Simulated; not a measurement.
ZnSe (Stilleite):

```xyz
2
Lattice="0.0000 2.8338 2.8338 2.8338 0.0000 2.8338 2.8338 2.8338 0.0000" Properties=species:S:1:pos:R:3 pbc="T T T"
Se    4.2507    4.2507    4.2507
Zn    0.0000    0.0000    0.0000
```

Program: an electronic-structure code. Alike in all runs: potentials or basis all-electron LAPW, scalar-relativistic; no spin polarisation; cell as given; k mesh 8 × 8 × 8; cutoff (eV) 311; basis error allowed 0.001 eV/atom.

Order these runs on this cell by their band gap on the k mesh, lowest first.
A. level PBE; smearing gaussian 0.025 eV
B. level LDA; smearing fermi-dirac 0.05 eV
C. level r2SCAN; smearing fermi-dirac 0.05 eV

B (1.03 eV), A (1.29 eV), C (1.87 eV).

Cost: 3 timed runs behind this (inputs of 2 atoms) took 19 to 41 s of wall time each, on one thread of Intel Xeon at 2.5 GHz (Skylake/Cascade Lake). The hosts were shared with other jobs. The program was a development build.
